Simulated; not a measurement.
# SiO2: convergence and cost

One table from this session's results is given with a row withheld; the runs are named, their logs left out.

Method: DFT PBE, scalar-relativistic, plane waves, PAW.

1 further run of the same task is left out (set aside as unsound or not needed). Runs told in other sessions of the task aren't counted.

### The system as given

Symmetry: C2, No. 5, monoclinic system. The conventional cell has a = 8.515 Å, b = 4.917 Å, c = 5.407 Å, α = 90.00°, β = 90.00°, γ = 90.00°. Si (site symmetry 1) is surrounded by 4 O at 1.60 to 1.62 Å. Si (site symmetry 2) is surrounded by 4 O at 1.61 Å. O (site symmetry 1) has 2 Si at 1.60 to 1.61 Å in its first shell of neighbours. O (site symmetry 1) has 2 Si at 1.61 Å in its first shell of neighbours. O (site symmetry 1) has 2 Si at 1.61 to 1.62 Å in its first shell of neighbours.

Cell or atoms stand a little off a more symmetric structure (P3_121 at a tolerance of 0.3 Å), so results at this geometry aren't those of that ideal crystal.

Structure file:

```cif
data_structure
_symmetry_space_group_name_H-M 'C2'
_symmetry_Int_Tables_number 5
_cell_length_a 8.5148
_cell_length_b 4.9170
_cell_length_c 5.4070
_cell_angle_alpha 90.000
_cell_angle_beta 90.000
_cell_angle_gamma 90.000
_cell_volume 226.38
loop_
_atom_site_label
_atom_site_type_symbol
_atom_site_symmetry_multiplicity
_atom_site_Wyckoff_symbol
_atom_site_fract_x
_atom_site_fract_y
_atom_site_fract_z
_atom_site_occupancy
Si1 Si 4 c 0.23505 0.76495 0.16670 1
Si2 Si 2 b 0.50000 0.97005 0.50000 1
O1 O 4 c 0.42660 0.15950 0.71470 1
O2 O 4 c 0.63365 0.78005 0.61930 1
O3 O 4 c 0.20695 0.06095 0.04930 1
```

The structure comes from the Crystallography Open Database; it is used as listed.

### The base run, which the others are set against

Contents of input.yaml:

```yaml
crystal:
  lattice:
    - [4.2573816869, -2.4585013378, 0.0]
    - [4.2573816869, 2.4585013378, 0.0]
    - [0.0, 0.0, 5.407]
  atoms:
    - { symbol: Si, position: [0.4701, 0.0, 0.1667] }
    - { symbol: Si, position: [0.52995, 0.47005, 0.5] }
    - { symbol: Si, position: [0.0, 0.5299, 0.8333] }
    - { symbol: O, position: [0.2671, 0.5861, 0.7147] }
    - { symbol: O, position: [0.8536, 0.4137, 0.6193] }
    - { symbol: O, position: [0.5863, 0.1464, 0.3807] }
    - { symbol: O, position: [0.146, 0.2679, 0.0493] }
    - { symbol: O, position: [0.4139, 0.7329, 0.2853] }
    - { symbol: O, position: [0.7321, 0.854, 0.9507] }
basis:
  ecutwfc: 420
kpoints:
  mp_grid: { grid: [6, 6, 4] }
hamiltonian:
  xc: pbe
scf:
  occupations: { method: gaussian, width: 0.02 }
output:
  forces: true
  stress: true
  eigenvalues: true
  populations: true
```

Its results, from an earlier run: -591.3469 eV/atom at zero smearing, pressure 6.99 GPa, largest force 0.414 eV/Å, gap on the mesh 5.99 eV, in 6 SCF cycles and 16 s.

Set-up of the first run:

Contents of input.yaml:

```yaml
crystal:
  lattice:
    - [4.2573816869, -2.4585013378, 0.0]
    - [4.2573816869, 2.4585013378, 0.0]
    - [0.0, 0.0, 5.407]
  atoms:
    - { symbol: Si, position: [0.4701, 0.0, 0.1667] }
    - { symbol: Si, position: [0.52995, 0.47005, 0.5] }
    - { symbol: Si, position: [0.0, 0.5299, 0.8333] }
    - { symbol: O, position: [0.2671, 0.5861, 0.7147] }
    - { symbol: O, position: [0.8536, 0.4137, 0.6193] }
    - { symbol: O, position: [0.5863, 0.1464, 0.3807] }
    - { symbol: O, position: [0.146, 0.2679, 0.0493] }
    - { symbol: O, position: [0.4139, 0.7329, 0.2853] }
    - { symbol: O, position: [0.7321, 0.854, 0.9507] }
basis:
  ecutwfc: 420
  xc_grid: 1
kpoints:
  mp_grid: { grid: [6, 6, 4] }
hamiltonian:
  xc: pbe
scf:
  occupations: { method: gaussian, width: 0.02 }
output:
  forces: true
  stress: true
  eigenvalues: true
```

Launch:

```sh
$ dft run input.yaml --threads 2 --pin off --max-ram 5120MiB --backend cpu --events-out ev --progress --plain --runs-dir out
```

Among the steps run: Level of the exchange-correlation grid: 1; Level of the exchange-correlation grid set to 2; Level of the exchange-correlation grid set to 3; Level of the exchange-correlation grid: 4.

One of the session's tables, all rows but one given; the rest of the session is left out.

It belongs to the step «The sweep of the level of the exchange-correlation grid side by side». 

```
level  ΔE (meV/atom)
    1          -0.02
    2              ?
    3           0.00
    4           0.00
```

Q: Estimate the row for level = 2 from the others.

Worked estimate for «ΔE (meV/atom)». A straight line through the neighbours (1, -0.02) and (3, 0.00) gives -0.02 + (0.00 + 0.02) × (2 − 1) / (3 − 1) = -0.01; a parabola fitted to 3 rows on both sides gives -0.01.

The run gave: ΔE (meV/atom): 0.01. In «ΔE (meV/atom)» the line misses by -0.02 and the parabola by -0.02. Between these rows the values bend or scatter more than so simple an estimate can follow.

Over the range tried, the level of the exchange-correlation grid moves the energy by 0.02 meV/atom at most.

Caveats from the session: The settings are coarse, so take the values as rough. Warnings in the runs' records: cutoff below recommended.

Run times: 9 of the runs behind this (PBE single point; inputs of 9 atoms) took 13 to 24 s of wall time each (median 13 s), on 2 threads of Intel Xeon at 2.5 GHz (Skylake/Cascade Lake). The hosts were shared with other jobs. The program was a development build.
